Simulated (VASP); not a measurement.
A run of VASP 6.6.1:

INCAR

```
SYSTEM = SrCu2As2
ALGO = Fast
EDIFF = 1E-6
ENCUT = 520
GGA = PE
ISIF = 2
ISMEAR = 0
LASPH = .True.
LCHARG = .False.
LREAL = .False.
LWAVE = .False.
NBANDS = 29
NELM = 100
PREC = Accurate
SIGMA = 0.1
```

Contents of KPOINTS:

```
k-points
0
Gamma
  6 6 6
  0 0 0
```

Contents of POSCAR:

```
SrCu2As2
1.0
   -2.0927710000      2.0927710000      5.4109300000
    2.0927710000     -2.0927710000      5.4109300000
    2.0927710000      2.0927710000     -5.4109300000
Sr Cu As
1 2 2
Direct
    0.0000000000      0.0000000000      0.0000000000
    0.2500000000      0.7500000000      0.5000000000
    0.7500000000      0.2500000000      0.5000000000
    0.6297310000      0.6297310000      0.0000000000
    0.3702690000      0.3702690000      0.0000000000
```

Potentials or basis: VASP PAW PBE potentials, release 64 (Sr_sv, Cu, As).

Launch:

```console
$ cat potpaw_PBE.64/Sr_sv/POTCAR potpaw_PBE.64/Cu/POTCAR potpaw_PBE.64/As/POTCAR > POTCAR
$ mpirun -np 1 vasp_std > vasp.out
```

Hardware: 1 thread of Intel(R) Xeon(R) 6975P-C (Granite Rapids) (shared host).

Task: Estimate the wall time of this run.

Result: Run time: 2.2 min on 1 thread of Intel(R) Xeon(R) 6975P-C (Granite Rapids), with other jobs on the host, peak memory 0.38 GiB. Counts: scf iterations 23, k points 30.
